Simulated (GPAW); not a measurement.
**Sb: relaxation of cell and atoms with RPBE**

Crystal: Sb.

```xyz
1
Lattice="0.0000 2.3712 2.3712 2.3712 0.0000 2.3712 2.3712 2.3712 0.0000" Properties=species:S:1:pos:R:3 pbc="T T T"
Sb    0.0000    0.0000    0.0000
```

This isn't the form of Sb at room conditions, which is rhombohedral.

```
Program             : GPAW 26.7.0
Task                : relaxation of cell and atoms
Functional          : RPBE
Potentials or basis : the program's PAW data sets (release 1.2.1) made for this functional
Cutoff              : 600 eV
Basis               : pw
k mesh              : 8 × 8 × 8
Occupations         : fermi-dirac, width 0.05 eV
Spin                : no spin polarisation
Maxiter             : 150
Optimizer           : BFGS
Fmax                : 0.02 eV/Å
Max steps           : 60
```

```json
{
  "Relaxed volume": "28.13 Å³/atom",
  "Relaxed cell": "a = 3.414 Å, b = 3.414 Å, c = 3.414 Å, α = 60.00°, β = 60.00°, γ = 60.00°",
  "Space group after relaxing (to 0.05 Å)": "Fm-3m (No. 225)",
  "Energy gained by relaxing": "17.2 meV/atom",
  "Ionic steps": "3",
  "Pressure after relaxing": "0.1 GPa",
  "Band gap on the k mesh": "none (metal or under the smearing width)"
}
```

Step by step:
```
step  energy change (eV)  largest force (eV/Å)  pressure (GPa)  volume (Å³)
   1              0.0000                0.0000            3.56        26.67
   2             -0.0120                0.0000            1.82        27.35
   3             -0.0172                0.0000            0.10        28.13
```

Final structure:
```
Sb
1.0
     0.00000    2.41372    2.41372
     2.41372    0.00000    2.41372
     2.41372    2.41372    0.00000
Sb
1
Cartesian
  0.0000 0.0000 0.0000
```

Levels at points of the mesh, in eV from the Fermi level:
```csv
k point,band 4,band 5,band 6,band 7,band 8,band 9,band 10,band 11
"(0.00, 0.00, 0.00)",-29.25,-29.25,-12.47,5.12,5.12,5.12,10.35,10.37
"(0.50, 0.50, 0.00)",-29.21,-29.21,-7.42,-4.61,0.46,0.46,4.23,4.74
"(0.50, 0.50, 0.50)",-29.22,-29.22,-8.93,-5.46,3.53,3.53,8.15,9.40
```

Run time: 28 s on 1 thread of Arm Neoverse N1 (shared host), peak memory 0.16 GiB.

Caveat: the real-space grid changes only in steps as the cell moves. Spin-orbit coupling is left out, which matters for the levels of Sb.
